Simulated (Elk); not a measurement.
**YN in Elk: convergence with lmaxo**

The system is YN.

```
Y N
1.0
     0.00000    2.43850    2.43850
     2.43850    0.00000    2.43850
     2.43850    2.43850    0.00000
Y N
1 1
Cartesian
  0.0000 0.0000 0.0000
  2.4385 2.4385 2.4385
```

| Quantity | Value |
| --- | --- |
| Program | Elk 11.2.3 (patched build) |
| Task | convergence study |
| Functional | PBE |
| Potentials or basis | APW+lo |
| rgkmax | 8 |
| k mesh | 7 × 7 × 7 |
| Occupations | fermi-dirac, width 0.05 eV |
| Spin | no spin polarisation |

These are the settings of the first run; the series varies lmaxo, with any setting tied to it.

Hardware: 4 threads of Arm Neoverse V1 (shared host).

Task: The values tried are 3, 4, 5, 6, 7, 8, 10, 12, loosest first. From which on does the gap on the mesh stay within 0.01 eV of the tightest run that finished?

Result: From 4 on.

```csv
lmaxo,"energy less the tightest run, at zero smearing (meV/atom)",gap on the mesh (eV),SCF cycles,CPU time (s),peak memory (GiB)
3,51.53,0.259,19,8.8,0.05
4,7.30,0.285,19,9.1,0.06
5,2.92,0.278,19,9.7,0.06
6,-2.75,0.276,19,11,0.07
7,-4.61,0.275,19,13,0.08
8,-0.76,0.278,19,15,0.09
10,-0.74,0.277,19,20,0.12
12,0.00,0.277,19,34,0.2
```

Against the tightest run, the energy stays within 1 meV/atom from 8 on. The tightest run that finished is the yardstick and may itself not be fully converged.

Caveat, for the tightest run too: an odd mesh through Γ misses points on the zone boundary, where band edges often lie.
